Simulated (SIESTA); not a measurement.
TiO:

```xyz
2
Lattice="3.0310 0.0000 0.0000 -1.5155 2.6249 0.0000 0.0000 0.0000 3.2377" Properties=species:S:1:pos:R:3 pbc="T T T"
Ti    1.5155    0.8750    0.0000
O     0.0000    0.0000    1.6188
```

Base run:

- Program: SIESTA 5.4.2
- Functional: PBEsol
- Potentials or basis: PseudoDojo 0.4 standard (PBEsol files)
- Basis: TZP (energy shift 0.003 Ry; two zetas on semicore shells)
- Grid cutoff: 800 Ry
- Energy shift: 0.003 Ry
- k mesh: 10 × 10 × 8
- Occupations: fermi-dirac, width 0.05 eV
- Spin: no spin polarisation

Its results: band gap on the k mesh none (metal or under the smearing width); pressure -40.3 GPa.

Problem. The run is repeated on the same cell with these changes: basis from TZP (energy shift 0.003 Ry; two zetas on semicore shells) to DZ (energy shift 0.003 Ry; two zetas on semicore shells). What comes out?

Solution. Band gap on the k mesh none (metal or under the smearing width); pressure -41.8 GPa.

Caveats: the pressure on the cell as given is tens of GPa; the basis of atomic orbitals isn't converged, which shifts pressures, moduli and gaps; semilocal functionals often make such compounds metallic where correlation or magnetic order opens a gap, which also shifts bond lengths; the basis has no polarisation orbitals (some runs).

Of two timed runs behind this (PBEsol band structure; inputs of 2 atoms), the shorter needed 45 s of wall time and the longer 2 min, on one thread of Intel Xeon Platinum 8375C (Ice Lake). Launch command: `siesta < TiO.fdf > TiO.out 2>&1`. The hosts were shared with other jobs, which can slow a run.
